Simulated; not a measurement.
Method: DFT PBE, scalar-relativistic, plane waves, PAW. All cells share a 420 eV cutoff and Γ-centred k meshes spaced at most about 0.3 Å⁻¹ (2π included). No spin polarisation.

Each guess is relaxed in cell and atoms at zero pressure, on a coarse mesh first where it starts far from rest and then on a converged one. The steps can't lower the symmetry of the start, but it can rise. Energies are static (0 K, no zero-point motion).

This guess for Li2S isn't its lowest structure:

```cif
data_structure
_symmetry_space_group_name_H-M 'I4/mmm'
_symmetry_Int_Tables_number 139
_cell_length_a 12.3267
_cell_length_b 12.3267
_cell_length_c 7.3982
_cell_angle_alpha 90.000
_cell_angle_beta 90.000
_cell_angle_gamma 90.000
_cell_volume 1124.13
loop_
_atom_site_label
_atom_site_type_symbol
_atom_site_symmetry_multiplicity
_atom_site_Wyckoff_symbol
_atom_site_fract_x
_atom_site_fract_y
_atom_site_fract_z
_atom_site_occupancy
Li1 Li 8 f 0.75000 0.75000 0.75000 1
Li2 Li 8 j 0.68050 0.50000 0.00000 1
S1 S 8 h 0.68050 0.68050 0.00000 1
```

Task: Where does the relaxation end?

Result: I4/mmm at 46.8 Å³/atom → I4/mmm at 49.3 Å³/atom. Conventional cell: a = 12.609 Å, c = 7.443 Å. Around Li on a site of symmetry 2/m lie 2 S at 2.26 Å; Li on a site of symmetry m2m is surrounded by 2 S at 2.26 Å; around S lie 4 Li at 2.26 Å.

```yaml
crystal:
  lattice:
    - [-6.30468, 6.30468, 3.72153]
    - [6.30468, -6.30468, 3.72153]
    - [6.30468, 6.30468, -3.72153]
  atoms:
    - { symbol: Li, position: [0.50000, 0.50000, 0.50000] }
    - { symbol: Li, position: [0.00000, 0.00000, 0.50000] }
    - { symbol: Li, position: [0.50000, 0.69474, 0.19474] }
    - { symbol: Li, position: [0.69474, 0.50000, 0.19474] }
    - { symbol: Li, position: [0.30526, 0.50000, 0.80526] }
    - { symbol: Li, position: [0.50000, 0.30526, 0.80526] }
    - { symbol: Li, position: [0.00000, 0.50000, 0.00000] }
    - { symbol: Li, position: [0.50000, 0.00000, 0.00000] }
    - { symbol: S, position: [0.67840, 0.67840, 0.35680] }
    - { symbol: S, position: [0.32160, 0.32160, 0.64320] }
    - { symbol: S, position: [0.32160, 0.67840, 0.00000] }
    - { symbol: S, position: [0.67840, 0.32160, 0.00000] }
```

Task: How far does this end lie above the lowest form of Li2S relaxed in the same way, and what is that form?

Result: It lies 0.33 eV/atom above the lowest of the 12 forms computed, a structure that the Crystallography Open Database (COD) lists, of the anti-fluorite type. Space group Fm-3m (No. 225), cubic, a = 5.706 Å. Around Li lie 4 S at 2.47 Å and 6 Li at 2.85 Å; S is surrounded by 8 Li at 2.47 Å. That form has 15.5 Å³/atom and a gap of 3.39 eV on its mesh; the guess's end has 3.47 eV. Counting S atoms around Li (those within 1.25 times the shortest such distance or 1.15 times the sum of covalent radii), the guess's end has Li 2 and the lowest form has Li 4.

Kohn–Sham gaps at this level usually fall short of measured ones. Some structure types and database cells were kept out of the candidates from the start, so a known form may be missing.
